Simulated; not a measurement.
Set up this calculation, as the native input.

```
Task                : relaxation of cell and atoms
Functional          : r2SCAN
Potentials or basis : built-in PAW
Cutoff              : 500 eV (not typed: the program's choice for these potentials)
k mesh              : 7 × 7 × 2
Occupations         : fermi-dirac, width 0.05 eV
Spin                : no spin polarisation
```

WSeS, a slab with vacuum:

```
W Se S
1.0
     3.24783    0.00000    0.00000
    -1.62392    2.81270    0.00000
     0.00000    0.00000   22.77338
W Se S
2 2 2
Direct
  0.33333 0.66667 0.45132
  0.00000 0.00000 0.15055
  0.00000 0.00000 0.37720
  0.00000 0.00000 0.52538
  0.33333 0.66667 0.21810
  0.33333 0.66667 0.08305
```

One way to write it, as run:

input.yaml

```yaml
crystal:
  lattice:
    - [3.2478306547, 0.0, 0.0]
    - [-1.6239153274, 2.8127038542, 0.0]
    - [0.0, 0.0, 22.77338267]
  atoms:
    - { symbol: W, position: [0.3333333333, 0.6666666667, 0.4513228] }
    - { symbol: W, position: [0.0, 0.0, 0.15054715] }
    - { symbol: Se, position: [0.0, 0.0, 0.37720394] }
    - { symbol: Se, position: [0.0, 0.0, 0.52538137] }
    - { symbol: S, position: [0.3333333333, 0.6666666667, 0.21810246] }
    - { symbol: S, position: [0.3333333333, 0.6666666667, 0.08304627] }
hamiltonian:
  xc: r2scan
  pseudopotentials: { kind: paw }
kpoints:
  mp_grid: { grid: [7, 7, 2] }
scf:
  occupations: { method: fermi_dirac, width: 0.05 }
output:
  forces: true
  stress: true
  eigenvalues: true
  write_density: true
  write_potential: true
  elf: true
  volumetric_format: npy
relax:
  f_tol: 0.01
  max_steps: 40
  cell: { stress_tol: 0.05 }
```

Potentials or basis: built-in PAW.

Launch:

```bash
$ dft run input.yaml --threads 2 --pin off --max-ram 5632MiB --backend cpu --events-out ev --progress --plain --runs-dir out
```

Results of the run:

```yaml
Relaxed_volume: 34.50 Å³/atom
Relaxed_cell: a = 3.245 Å, b = 3.245 Å, c = 22.697 Å, α = 90.00°, β = 90.00°, γ = 120.00°
Space_group_after_relaxing_to_0.05_Å: P3m1 (No. 156)
Energy_gained_by_relaxing: 0.3 meV/atom
Ionic_steps: 5
Band_gap_on_the_k_mesh: 1.48 eV, indirect (least direct gap 1.54 eV)
```

Caveat: odd divisions of the mesh miss points on the zone boundary, where band edges often lie, so the gap on the mesh can be too wide; the plane-wave basis is chosen anew once the cell has moved, so the energies of steps on either side of that aren't comparable; spin-orbit coupling is left out, which moves the levels of the heavy elements; the PAW data sets come from PBE, with cores solved anew for the run's functional, which leaves a small shift of forces and pressure.

It took 71 s on 2 threads of Intel(R) Xeon(R) 6975P-C (Granite Rapids), on a shared host, peak memory 0.91 GiB.
